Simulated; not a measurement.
# TePd (P6_3/mmc): reference runs

Reference runs on TePd: the cell as given and a disturbed copy.

Program: an electronic-structure code. These are calculated values, not measurements. Logs are shortened: lines on timing, memory, paths and dates and some standing lists are left out, and cuts for length are marked.

### Step 1. Starting point

The structure is hexagonal, space group P6_3/mmc (No. 194). Conventional cell: a = 4.152 Å, b = 4.152 Å, c = 5.672 Å, α = 90.00°, β = 90.00°, γ = 120.00°. Around Te (site symmetry -6m2) lie 6 Pd at 2.79 Å. Pd (site symmetry -3m) is surrounded by 6 Te at 2.79 Å and 2 Pd at 2.84 Å.

### Step 2. Single point, PBEsol

input.yaml

```yaml
crystal:
  lattice:
    - [4.1521, 0.0, 0.0]
    - [-2.07605, 3.5958240791, 0.0]
    - [0.0, 0.0, 5.6719]
  atoms:
    - { symbol: Te, position: [0.6666666667, 0.3333333333, 0.75] }
    - { symbol: Te, position: [0.3333333333, 0.6666666667, 0.25] }
    - { symbol: Pd, position: [0.0, 0.0, 0.5] }
    - { symbol: Pd, position: [0.0, 0.0, 0.0] }
hamiltonian:
  xc: pbesol
  pseudopotentials: { kind: paw }
kpoints:
  mp_grid: { grid: [7, 7, 5] }
scf:
  occupations: { method: fermi_dirac, width: 0.05 }
output:
  forces: true
  stress: true
  eigenvalues: true
```

Potentials or basis: built-in PAW.

Run with:

```console
dft run input.yaml --threads 2 --pin off --max-ram 5632MiB --backend cpu --events-out ev --progress --plain --runs-dir out
```

What it wrote:

```text
Warning: RAYON_NUM_THREADS=2 ignored (pool sized by the plan → 2); use --threads N
Engine: dft, x86_64-unknown-linux-gnu
Pseudopotentials: kind: paw
Pseudopotential: Te, paw, valence charge 16, recommended cutoff 420 eV (normal), Te.paw
Pseudopotential: Pd, paw, valence charge 18, recommended cutoff 420 eV (normal), Pd.paw
Functional definition: PBEsol
  exchange = pbesol_x
  correlation = pbesol_c
Crystal: 4 atoms, lattice volume = 84.683 Å³
Basis set: ecut = 420 eV, 1645 PW (Γ), exchange–correlation on 60×60×80 points (8 copies of the dense FFT grid, shifted against one another)
Bands: 41, of which v1, the nominal top of the filled ones, is band 34 counted from 1 (33 counted from 0)
Symmetry: 24 space group operations
Space group: P63/mmc (ITA 194), of the structure as read, at distance tolerance 4.4e-5 Å
k-points: 24 of 245
Non-local potential: Te, projectors of the file, l = 0: 2, l = 1: 2, l = 2: 2, l = 3: 2
Non-local potential: Pd, projectors of the file, l = 0: 2, l = 1: 2, l = 2: 2, l = 3: 1
PAW form: soft (Blöchl's): semilocal exchange-correlation on the pseudo side does not see the compensation charge
PAW frozen core: Te, regenerated for the run's functional, and the local potential with it (the file was generated under x = pbe(κ = 0.804, μ = 0.2195149727645171), c = pbe(β = 0.06672455060314922))
PAW frozen core: Pd, regenerated for the run's functional, and the local potential with it (the file was generated under x = pbe(κ = 0.804, μ = 0.2195149727645171), c = pbe(β = 0.06672455060314922))
PAW one-centre angular grid: Te, 590 points (default); XC on 64 Gauss nodes
PAW one-centre angular grid: Pd, 590 points (default); XC on 64 Gauss nodes
Initial density: superposition of atomic densities (neutral atoms: chi_scale 0, normalization atom), corrected by the library's trained network
Initial wavefunctions: pseudopotential atomic-orbital guess
Functional: x = pbesol(κ = 0.804, μ = 0.12345679012345678), c = pbesol(β = 0.046)
SCF iter   1: F=—  HF=-27617.860095 eV  |F-HF|=—  |Δ(HF+E_count)|=         —  Δρ=8.93e-3  dr2=7.88e-2  ethr=1.77e-3  ⟨swp⟩=6.5  Hψ=3954  notcnv=0  defer=6
preconditioner: auto → LDOS  [insulator: Δε(μ)=0.174 eV  Ē_g=8.641 eV  σ=0.050 eV  W_gap=0.70  n_scr=22 (ndim 8)  ℏωp=22.8 eV  f_vac=0.021  D(μ)=1.91/eV (n_scr^D=8)  ε∞_Penn≈8.0  β→1.0]
SCF iter   2: F=—  HF=-27617.854030 eV  |F-HF|=—  |Δ(HF+E_count)|=   6.07e-3  Δρ=7.08e-3  dr2=3.53e-2  ethr=1.16e-4  ⟨swp⟩=2.0  Hψ=2083  notcnv=0  defer=27
SCF iter   3: F=—  HF=-27617.844231 eV  |F-HF|=—  |Δ(HF+E_count)|=   9.80e-3  Δρ=7.98e-4  dr2=5.92e-4  ethr=5.19e-5  ⟨swp⟩=2.0  Hψ=1860  notcnv=0  defer=3
automatic band count: iteration 3 solves 40 bands in place of 41: the levels show a gap, and the empty bands left out lie too high to hold charge; the band table lists the bands solved (type scf.n_extra_bands for more)
SCF iter   4: F=—  HF=-27617.844130 eV  |F-HF|=—  |Δ(HF+E_count)|=   1.01e-4  Δρ=6.46e-5  dr2=2.73e-6  ethr=8.71e-7  ⟨swp⟩=2.0  Hψ=1237  notcnv=0  defer=3
SCF iter   5: F=—  HF=-27617.844139 eV  |F-HF|=—  |Δ(HF+E_count)|=   9.02e-6  Δρ=1.32e-5  dr2=9.69e-8  ethr=4.01e-9  ⟨swp⟩=2.0  Hψ=1774  notcnv=0  defer=3
SCF iter   6: F=-27617.844139 eV  HF=-27617.844139 eV  |F-HF|=4.50e-9  |Δ(HF+E_count)|=   1.51e-8  Δρ=2.43e-6  dr2=6.91e-9  ethr=1.43e-10  ⟨swp⟩=3.5  Hψ=3732  notcnv=0
SCF 1 converged in 6 iterations: F = -27617.844139 eV  dr2 = 6.91e-9
SCF converged after 6 iterations
Free energy (F): -27617.844139 eV
Harris-Foulkes:  -27617.844139 eV  (|F-HF|=4.50e-9)
Internal energy: -27617.826504 eV  (E = F + TS)
E sigma→0 (E₀):  -27617.835322 eV
Entropy (-TS):   -0.017635 eV (-4.409 meV/atom)
Fermi energy:    14.853529 eV
--- Per-component energies (eV) ---
  E_band       = -827.330948
  E_kinetic    = 1393.374546
  E_local      = -6532.453910  (includes V_loc(G=0)·N_el)
  E_nonlocal   = -175.406419
  E_hartree    = 3271.468190
  E_xc         = -583.673313
  E_vxc        = -632.823404  (∫ρ·V_xc dr)
  E_paw        = -16541.364135  (= ΣΔE_a)
  E_vpaw       = -1422.958593  (= ΣTr[D̂ρ^β])
  E_aug_tail   = 0.000063  (compensation charges beyond the density's cutoff)
  E_ewald      = -8451.126206
  E_core_change = 1.354679  (= ΣΔE_core)
  E_smearing   = -0.017635  (= −TS)
  E_closure    = 0.000000  (closes the sum)
  Σ components = -27617.844139   (vs F -27617.844139, Δ=0.00e0)
--- Forces (eV/Å), atoms counted from 1 ---
  atom   1  Te    -0.00000000    -0.00000000     0.00000000
  atom   2  Te     0.00000000     0.00000000    -0.00000000
  atom   3  Pd     0.00000000     0.00000000    -0.00000000
  atom   4  Pd     0.00000000     0.00000000    -0.00000000
  max |Σ_I F_I| component: 5.78e-19 eV/Å
--- Stress (GPa, compression-positive) ---
       -0.406924       0.000000      -0.000000
        0.000000      -0.406924      -0.000000
       -0.000000      -0.000000      -1.272958
  P = ⅓ Tr σ = -0.6956 GPa (-6.956 kbar)
--- Band table (eV; the first three rows and the last of 24) ---
  k-point 0: bands = ["-69.7774", "-69.7650", "-35.6121", "-35.5675", "-35.5675", "-35.5517", "-35.5517", "-35.4494", "-22.6674", "-22.6674", "-22.6654", "-22.6654", "-22.6635", "-22.6635", "-22.6533", "-22.6529", "-22.6519", "-22.6519", "1.3041", "3.6886", "8.2710", "9.3589", "9.3589", "10.2990", "11.1283", "11.1283", "11.5838", "11.5838", "12.6336", "12.6336", "13.7155", "13.7155", "14.5387", "15.3057", "16.6044", "16.6044", "17.1051", "18.0987", "20.0053", "20.0053"]
  k-point 1: bands = ["-69.7762", "-69.7662", "-35.5967", "-35.5660", "-35.5660", "-35.5532", "-35.5532", "-35.4650", "-22.6673", "-22.6673", "-22.6661", "-22.6661", "-22.6619", "-22.6619", "-22.6533", "-22.6530", "-22.6529", "-22.6529", "1.4586", "3.3168", "8.8276", "9.4985", "9.4985", "10.4663", "11.2242", "11.2242", "11.2303", "11.2303", "12.3293", "12.3293", "14.0125", "14.3096", "14.3096", "14.4023", "16.4655", "16.4655", "17.6319", "18.8543", "20.0912", "20.0912"]
  k-point 2: bands = ["-69.7731", "-69.7693", "-35.5620", "-35.5620", "-35.5572", "-35.5572", "-35.5562", "-35.5059", "-22.6671", "-22.6671", "-22.6667", "-22.6667", "-22.6588", "-22.6588", "-22.6555", "-22.6555", "-22.6531", "-22.6530", "1.9052", "2.5812", "9.9038", "9.9038", "10.0026", "10.5262", "10.5262", "10.6997", "11.5132", "11.5132", "11.9087", "11.9087", "13.1485", "13.1513", "15.2467", "15.2467", "16.0168", "16.0168", "18.7161", "19.5346", "20.4090", "20.4090"]
  k-point 23: bands = ["-69.7731", "-69.7692", "-35.5636", "-35.5631", "-35.5586", "-35.5582", "-35.5560", "-35.5058", "-22.6660", "-22.6657", "-22.6651", "-22.6645", "-22.6602", "-22.6597", "-22.6591", "-22.6559", "-22.6500", "-22.6500", "2.9881", "3.0789", "8.8456", "9.0032", "9.5393", "10.0813", "10.4569", "10.7338", "11.5086", "11.8332", "11.8952", "12.1184", "12.3438", "12.4875", "12.8654", "13.1613", "16.1795", "16.7911", "19.7234", "19.8303", "20.6556", "20.9973"]
```

Run time: 2 s. Hardware: 2 threads of AMD EPYC 7R13 (Zen 3), shared host; peak memory 0.44 GiB.

Results:

| Property | Result |
| --- | --- |
| Free energy | -27617.8441 eV |
| Pressure | -0.7 GPa |
| Band gap on the k mesh | none (metal or under the smearing width) |

Levels at points of the mesh, in eV from the Fermi level:
```tsv
k point	band 32	band 33	band 34	band 35	band 36	band 37
(0.00, 0.00, 0.00)	-1.14	-0.31	0.45	1.75	1.75	2.25
```

Caveat: the PAW data sets come from PBE, with cores solved anew for the run's functional, which leaves a small shift of forces and pressure.

### Step 3. Single point, PBEsol (atoms moved at random, drawn with an rms of 0.05 Å)

input.yaml

```yaml
crystal:
  lattice:
    - [4.1521, 0.0, 0.0]
    - [-2.07605, 3.5958240791, 0.0]
    - [0.0, 0.0, 5.6719]
  atoms:
    - { symbol: Te, position: [0.669435, 0.337275, 0.748934] }
    - { symbol: Te, position: [0.335467, 0.667464, 0.243508] }
    - { symbol: Pd, position: [0.015285, 0.011723, 0.508757] }
    - { symbol: Pd, position: [-0.013587, 0.004649, 0.000515] }
hamiltonian:
  xc: pbesol
  pseudopotentials: { kind: paw }
kpoints:
  mp_grid: { grid: [7, 7, 5] }
scf:
  occupations: { method: fermi_dirac, width: 0.05 }
output:
  forces: true
  stress: true
  eigenvalues: true
```

Potentials or basis: built-in PAW.

Run with:

```console
dft run input.yaml --threads 2 --pin off --max-ram 5632MiB --backend cpu --events-out ev --progress --plain --runs-dir out
```

Wall time 15 s (2 threads of AMD EPYC 7R13 (Zen 3), shared host); peak memory 0.6 GiB.

The run converged. Its results:

```
Free energy            : -27617.8191 eV
Pressure               : -0.5 GPa
Largest force          : 0.426 eV/Å
Band gap on the k mesh : none (metal or under the smearing width)
```

Forces in eV/Å, atoms in the order of the input:
```
Te  -0.036  0.077  0.031
Te  -0.125  0.075  0.242
Pd  -0.055 -0.102 -0.410
Pd   0.215 -0.050  0.137
```

Stress tensor (GPa, compression positive):
```
-0.06  0.18  0.01
 0.18 -0.23 -0.01
 0.01 -0.01 -1.11
```

Levels at points of the mesh, in eV from the Fermi level:
```csv
k point,band 32,band 33,band 34,band 35,band 36,band 37
"(0.00, 0.00, 0.00)",-1.08,-0.32,0.45,1.73,1.76,2.28
```

Caveat: the PAW data sets come from PBE, with cores solved anew for the run's functional, which leaves a small shift of forces and pressure.
